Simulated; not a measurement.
The system is LuSi2Rh2.

```xyz
5
Lattice="-2.0025 2.0025 4.9150 2.0025 -2.0025 4.9150 2.0025 2.0025 -4.9150" Properties=species:S:1:pos:R:3 pbc="T T T"
Lu    0.0000    0.0000    0.0000
Rh    2.0025    0.0000    2.4575
Rh    0.0000    2.0025    2.4575
Si    0.0000    0.0000    6.2715
Si    0.0000    0.0000    3.5585
```

- Program: an electronic-structure code
- Task: relaxation of cell and atoms
- Functional: PBEsol
- Dispersion: D4
- Potentials or basis: built-in PAW
- Cutoff: 420 eV (not typed: the program's choice for these potentials)
- k mesh: 9 × 9 × 9
- Occupations: fermi-dirac, width 0.05 eV
- Spin: no spin polarisation

At the start: volume 15.77 Å³/atom.

**Question.** How do energy, volume and symmetry change on relaxing?

**Answer.** It ends after 7 steps and the volume is 15.33 Å³/atom (-2.8 %); space group I4/mmm (No. 139, to 0.05 Å).

Step by step:
| step | energy change (eV) | largest force (eV/Å) | volume (Å³) |
| --- | --- | --- | --- |
| 1 | 0.0000 | 3.2032 | 78.84 |
| 2 | -0.5633 | 0.2471 | 74.05 |
| 3 | -0.5907 | 0.0890 | 78.64 |
| 4 | -0.6195 | 0.0316 | 77.05 |
| 5 | -0.6220 | 0.0137 | 76.66 |
| 6 | -0.6220 | 0.0008 | 76.66 |
| 7 | -0.6210 | 0.0005 | 76.66 |

Final structure:
```xyz
5
Lattice="-1.9807 1.9807 4.8851 1.9807 -1.9807 4.8851 1.9807 1.9807 -4.8851" Properties=species:S:1:pos:R:3 pbc="T T T"
Lu    0.0000    0.0000    0.0000
Rh    1.9807    0.0000    2.4425
Rh    0.0000    1.9807    2.4425
Si    0.0000    0.0000    6.0551
Si    0.0000    0.0000    3.7150
```

Caveat: the plane-wave basis is chosen anew once the cell has moved, so the energies of steps on either side of that aren't comparable; the PAW data sets come from PBE, with cores solved anew for the run's functional, which leaves a small shift of forces and pressure.

The PBEsol+D4 cell relaxation behind this (5 atoms in its input) needed 27 s of wall time on 2 threads of Intel Xeon 6975P-C (Granite Rapids), with a peak memory of 0.56 GiB. Launch command: `dft run input.yaml --threads 2 --pin off --max-ram 5632MiB --backend cpu --events-out ev --progress --plain --runs-dir out`. The host was shared, so the time is rough. The program was a development build.
